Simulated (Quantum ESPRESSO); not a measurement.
Runs of Quantum ESPRESSO 7.5 on InP. It takes space group P6_3mc (No. 186, hexagonal). Conventional cell: a = 4.168 Å, b = 4.168 Å, c = 6.840 Å, α = 90.00°, β = 90.00°, γ = 120.00°. In (site symmetry 3m) has 4 P at 2.55 to 2.56 Å as nearest neighbours. P (site symmetry 3m) has 4 In at 2.55 to 2.56 Å as nearest neighbours. Measurements of this composition are mostly on another form, of space group No. 216.

```tsv
share of exact exchange	gap on the mesh (eV)
0.15	1.58
0.1	1.27
0.5	(b)
0.25	2.20
0.35	2.79
0.05	(a)
```

Alike in all rows: task single point; level r2SCAN-X; potentials or basis SG15 PBE 1.2; no spin polarisation; cell as given; k mesh 2 × 2 × 1; cutoff (eV) 952; smearing fixed; the mesh is coarse, so values aren't converged.

**Question.** Fill in the values left out.

**Answer.** (a) 0.96; (b) 3.69.

Caveats: all runs use coarse meshes; the mesh is coarse for exact exchange, which widens gaps; spin-orbit coupling is left out, which moves the levels of the heavy elements.

A k mesh can miss the band edges, and the runs leave out spin-orbit coupling on In.

Runs at the PBE level aren't shown here.

Time and hardware: 6 timed runs behind this (r2SCAN-X single point; inputs of 4 atoms) took 71 s to 1.9 min of wall time each (median 81 s), on 2 MPI ranks of Arm Neoverse V1. Launch command of the longest: `OMP_NUM_THREADS=1 mpirun -n 2 pw.x -in pw.in > pw.out`. The hosts were shared with other jobs, which can slow a run.
